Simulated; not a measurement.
The system is YbSi2.

```
CELL_PARAMETERS angstrom
3.77100 0.00000 0.00000
-1.88550 3.26578 0.00000
0.00000 0.00000 4.09800
ATOMIC_POSITIONS crystal
Yb 0.00000 0.00000 0.00000
Si 0.66667 0.33333 0.50000
Si 0.33333 0.66667 0.50000
```

Below is the output of the program for this cell. Logs are shortened: lines on timing, memory, paths and dates and some standing lists are left out, and cuts for length are marked.

```text
Warning: where an SCF of this run starts from atoms to list the orders of its open shells, Yb (site 0, from 0) starts with 0.44 μB on its 4f shell and 0.44 μB on its 5d shell, in the place of the 1.00 μB that the deck gives it: its open shells can hold no more by Hund's first rule. To start from spheres of the given moment, type scf.initial_density.shell_occupations: []
Warning: RAYON_NUM_THREADS=2 ignored (pool sized by the plan → 2); use --threads N
Engine: dft, aarch64-unknown-linux-gnu
Pseudopotentials: kind: paw
Pseudopotential: Yb, paw, valence charge 24, recommended cutoff 420 eV (normal), Yb.paw
Pseudopotential: Si, paw, valence charge 4, recommended cutoff 420 eV (normal), Si.paw
Functional definition: PBEsol
  exchange = pbesol_x
  correlation = pbesol_c
Crystal: 3 atoms, lattice volume = 50.468 Å³
Basis set: ecut = 420 eV, 985 PW (Γ), exchange–correlation on 54×54×60 points (8 copies of the dense FFT grid, shifted against one another)
Bands: 21, of which v1, the nominal top of the filled ones, is band 16 counted from 1 (15 counted from 0)
Symmetry: 24 space group operations
Space group: P6/mmm (ITA 191), of the structure as read, at distance tolerance 3.7e-5 Å
Magnetic group: BNS 191.233 (UNI 1463), of the structure as read, at distance tolerance 3.7e-5 Å
k-points: 40 of 448
Non-local potential: Yb, projectors of the file, l = 0: 3, l = 1: 2, l = 2: 2, l = 3: 3
Non-local potential: Si, projectors of the file, l = 0: 2, l = 1: 2, l = 2: 2
PAW form: soft (Blöchl's): semilocal exchange-correlation on the pseudo side does not see the compensation charge
PAW frozen core: Yb, regenerated for the run's functional, and the local potential with it (the file was generated under x = pbe(κ = 0.804, μ = 0.2195149727645171), c = pbe(β = 0.06672455060314922))
PAW frozen core: Si, regenerated for the run's functional, and the local potential with it (the file was generated under x = pbe(κ = 0.804, μ = 0.2195149727645171), c = pbe(β = 0.06672455060314922))
PAW one-centre angular grid: Yb, 590 points (default); XC on 64 Gauss nodes
PAW one-centre angular grid: Si, 110 points (default); XC on 64 Gauss nodes
Initial density: superposition of atomic densities (chi_scale 0.1, normalization cell)
Starting moments: Σ|m| = 1 μB on 1 of 3 sites
Initial wavefunctions: pseudopotential atomic-orbital guess
Functional: x = pbesol(κ = 0.804, μ = 0.12345679012345678), c = pbesol(β = 0.046)
SCF iter   1: F=—  HF=-14921.155865 eV  |F-HF|=—  |Δ(HF+E_count)|=         —  Δρ=5.15e-2 (↑5.15e-2 ↓1.97e-2)  dr2=1.34e0  dr2_m=4.17e-1  M=0.079 μB ∫|m|=0.086 μB  β_m=0.30  ethr=3.10e-3  ⟨swp⟩=6.6  Hψ=9243  notcnv=0
Mixer restart at iter 1: flushing history
[... 18 lines left out ...]
Absolute magnetization: 0.0000 μB (∫|ρ↑−ρ↓|, with the PAW one-centre terms)
Spin contamination: 0.0000 ħ² per cell (⟨S²⟩ above its minimum at these occupations)
Per-site moments (μB) at R_I (Å): [(1.1002983048339796e-7, 1.2332679385000378), (4.3693605679454245e-8, 0.8980899943635289), (4.3693605552381694e-8, 0.8980899943635289)]
Free energy (F): -14920.839759 eV
Harris-Foulkes:  -14920.839759 eV  (|F-HF|=1.99e-9)
Internal energy: -14920.830575 eV  (E = F + TS)
E sigma→0 (E₀):  -14920.835167 eV
Entropy (-TS):   -0.009185 eV (-3.062 meV/atom)
Fermi energy:    13.923170 eV
--- Per-component energies (eV) ---
  E_band       = 132.743882
  E_kinetic    = 454.668067
  E_local      = -6320.698207  (includes V_loc(G=0)·N_el)
  E_nonlocal   = 591.771224
  E_hartree    = 2796.116722
  E_xc         = -280.337613
  E_vxc        = -308.102788  (∫ρ·V_xc dr)
  E_paw        = -8226.543412  (= ΣΔE_a)
  E_vpaw       = 122.875262  (= ΣTr[D̂ρ^β])
  E_aug_tail   = 0.000014  (compensation charges beyond the density's cutoff)
  E_ewald      = -3936.999685
  E_core_change = 1.192315  (= ΣΔE_core)
  E_smearing   = -0.009185  (= −TS)
  E_closure    = 0.000000  (closes the sum)
  Σ components = -14920.839759   (vs F -14920.839759, Δ=0.00e0)
--- Forces (eV/Å), atoms counted from 1 ---
  atom   1  Yb    -0.00000000     0.00000000     0.00000000
  atom   2  Si     0.00000000     0.00000000     0.00000000
  atom   3  Si    -0.00000000    -0.00000000     0.00000000
  max |Σ_I F_I| component: 1.85e-17 eV/Å
--- Stress (GPa, compression-positive) ---
       18.798338       0.000000      -0.000000
        0.000000      18.798338      -0.000000
       -0.000000      -0.000000      -3.804469
  P = ⅓ Tr σ = 11.2641 GPa (112.641 kbar)
--- Band table (eV; the first three rows and the last of 80) ---
  k-point 0 ↑: bands = ["-37.5097", "-9.9582", "-9.6862", "-9.6862", "0.6863", "10.7254", "10.7417", "10.7417", "12.2603", "12.9762", "13.0141", "13.0141", "13.1332", "13.1332", "13.3398", "13.3671", "14.9742", "15.5485", "15.5485", "17.9499", "17.9499"]
  k-point 1 ↑: bands = ["-37.5094", "-9.9866", "-9.6843", "-9.6843", "0.8545", "9.6116", "10.8177", "10.8177", "12.9551", "13.0105", "13.0263", "13.0263", "13.1608", "13.1608", "13.3672", "13.7933", "14.9406", "14.9406", "15.0547", "17.8729", "17.8729"]
  k-point 2 ↑: bands = ["-37.5086", "-10.0494", "-9.6801", "-9.6801", "1.2749", "8.1836", "11.0028", "11.0028", "13.0710", "13.0710", "13.0854", "13.0885", "13.2499", "13.2499", "13.3673", "14.1156", "14.1156", "15.2868", "15.3371", "16.6089", "16.6089"]
  k-point 39 ↓: bands = ["-37.4979", "-10.0033", "-9.8894", "-9.8191", "3.9723", "4.9279", "8.2107", "10.9480", "11.1514", "13.1381", "13.1645", "13.1800", "13.1841", "13.1959", "13.2234", "13.3377", "15.4144", "16.8502", "18.6162", "19.2423", "19.5578"]
```

**Question.** What input gives this log?

**Answer.** Single point with PBEsol, collinear spin, ferromagnetic start. The files as run (others can give the same):

input.yaml
```yaml
crystal:
  lattice:
    - [3.771, 0.0, 0.0]
    - [-1.8855, 3.2657817977, 0.0]
    - [0.0, 0.0, 4.098]
  atoms:
    - { symbol: Yb, position: [0.0, 0.0, 0.0], spin: 1.0 }
    - { symbol: Si, position: [0.6666666667, 0.3333333333, 0.5] }
    - { symbol: Si, position: [0.3333333333, 0.6666666667, 0.5] }
hamiltonian:
  xc: pbesol
  pseudopotentials: { kind: paw }
magnetization:
  spin_polarized: true
kpoints:
  mp_grid: { grid: [8, 8, 7] }
scf:
  occupations: { method: fermi_dirac, width: 0.05 }
output:
  forces: true
  stress: true
  eigenvalues: true
```

Potentials or basis: built-in PAW.
Launch:
```console
$ dft run input.yaml --threads 2 --pin off --max-ram 5632MiB --backend cpu --events-out ev --progress --plain --runs-dir out
```

Caveat: spin-orbit coupling is left out, which moves the levels of the heavy elements; without U or exact exchange the f levels are misplaced, which can shift volumes; the PAW data sets come from PBE, with cores solved anew for the run's functional, which leaves a small shift of forces and pressure; the starting moments weren't kept.
